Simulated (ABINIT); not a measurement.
Runs of ABINIT 10.8.3 (patched build) on Mo2C. The structure is trigonal, space group P-3m1 (No. 164). The conventional cell has a = 3.056 Å, b = 3.056 Å, c = 4.639 Å, α = 90.00°, β = 90.00°, γ = 120.00°. Mo (site symmetry 3m) has 3 C at 2.11 Å as nearest neighbours. C (site symmetry -3m) has 6 Mo at 2.11 Å as nearest neighbours. The cell comes from a database or a generator and needn't be the stable form of this composition.

```tsv
task	level	potentials or basis	cell	k mesh	cutoff (eV)	fine-grid cutoff	cell freedom (optcell)	cutoff smearing ecutsm (Ha)	optimiser (ionmov)	force stop (Ha/bohr)	gap on the mesh (eV)	pressure (GPa)	relaxed volume (Å³/atom)	largest force (eV/Å)
band structure	PBEsol	PseudoDojo NC SR PBEsol v0.4.1 standard	as given	10 × 10 × 6	1116	-	-	-	-	-	none	-5.3	-	(a)
band structure	LDA	JTH PAW LDA v2.0	as given	10 × 10 × 6	517	1034.03 eV	-	-	-	-	none	-10.5	-	0.24
relaxation of cell and atoms	LDA	JTH PAW LDA v2.0	relaxed	10 × 10 × 6	517	1034.03 eV	2	0.5	2	5e-05	none	0.0	(b)	-
band structure	TB-mBJ	JTH PAW LDA v2.0	as given	8 × 8 × 5	626	1224.51 eV	-	-	-	-	none	-	-	-
relaxation of cell and atoms	PBEsol	PseudoDojo NC SR PBEsol v0.4.1 standard	relaxed	7 × 7 × 4	1116	-	2	0.5	2	0.0001	none	0.0	12.28	-
```

Alike in all rows: no spin polarisation; smearing fermi-dirac 0.05 eV.

Task: Estimate the missing entries.

Result: (a) 0.08; (b) 12.07.

Caveats: the constant c of TB-mBJ comes from the pseudo density here, which moves gaps by up to 0.3 eV between sets of potentials (some runs); the PAW data sets were made with another functional, which shifts forces and pressure a little (some runs).

A k mesh can miss the band edges, and the runs leave out spin-orbit coupling on Mo.

A gap of «none» marks a metal or a gap under the smearing width.

Not every run made on this cell is shown here.

Wall times with 3 atoms in the input: LDA band structure, 68 s; PBEsol band structure, 4.5 min; LDA cell relaxation, 5 min; PBEsol cell relaxation, 5.8 min; TB-mBJ band structure, 8.5 min. They ran on one thread of various AMD EPYC and Arm Neoverse processors. Launch command: `abinit run.abi > log 2>&1`. This isn't a like-for-like benchmark. The hosts were shared with other jobs.
